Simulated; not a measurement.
How the field gradients follow the size of the cell in Ta₅N₆

Reference cell: an entry of the Crystallography Open Database (COD), ions relaxed with PBE at fixed cell.

```cif
data_Ta5N6
_symmetry_space_group_name_H-M 'P6_3/mcm'
_symmetry_Int_Tables_number 193
_cell_length_a 5.1760
_cell_length_b 5.1760
_cell_length_c 10.3530
_cell_angle_alpha 90.000
_cell_angle_beta 90.000
_cell_angle_gamma 120.000
loop_
_atom_site_label
_atom_site_type_symbol
_atom_site_symmetry_multiplicity
_atom_site_Wyckoff_symbol
_atom_site_fract_x
_atom_site_fract_y
_atom_site_fract_z
Ta1 Ta 4 d 0.3333 0.6667 0.0000
Ta5 Ta 6 g 0.3248 0.0000 0.2500
N N 12 k 0.3377 0.0000 0.6215
```

One atom of each set is listed.

Method: Kohn–Sham DFT, PBE, plane waves and PAW, scalar-relativistic, 420 eV cutoff, Γ-centred 8×8×4 k-points, Fermi–Dirac smearing 0.05 eV.

The cell is scaled uniformly, and the ions relax again at each size.

V_zz in 10²¹ V/m²:

```
V/V₀  Ta1 V_zz (η)   Ta5 V_zz (η)    N V_zz (η)
0.94   0.86 (0.00)   -6.11 (0.20)  -0.72 (0.99)
0.96   0.36 (0.00)   -7.26 (0.19)  -0.73 (0.99)
0.98  -0.10 (0.00)   -8.37 (0.17)  -0.72 (0.99)
1.00  -0.52 (0.00)   -9.40 (0.16)  -0.72 (0.99)
1.06  -1.69 (0.00)  -12.56 (0.11)  -0.74 (0.96)
```

Question: One more run gives Ta1 -0.94 (0.00), Ta5 -10.52 (0.14), N -0.73 (0.99). At which V/V₀ was it made?

Answer: V/V₀ = 1.02. Ta5 changes steadily, and interpolating it between the rows gives 1.021. Logarithmic slopes d ln|V_zz|/d ln V over the series, for the sites that change steadily: Ta5 5.9. Point charges on a uniformly scaled lattice would give −1; atoms that shift within the cell as it changes, and charge that moves in the bonds, make the difference.

At this cell the PBE pressure is 7 GPa, so with PBE the cell would grow if it were relaxed. With no gap above 0.1 eV, as in a metal, the gradients converge slowly in k; expect changes of a tenth or more on a denser mesh. Without spin–orbit coupling the gradients at and beside Ta can be off by some per cent, at some sites by more. With these PAW files V_zz is typically within 2 to 3 % of all-electron values, but misses above 10 % occur on Ta.

Time and hardware: 7 timed runs behind this (inputs of 22 atoms) took 13 to 19 s of wall time each (median 15 s), on 4 threads of AMD EPYC 9R45 (Zen 5). Launch command: `dft run input.yaml --threads 4 --pin off --max-ram 8192MiB --backend cpu --events-out ev --progress --plain --runs-dir out`. The hosts were shared with other jobs. The program was a development build.
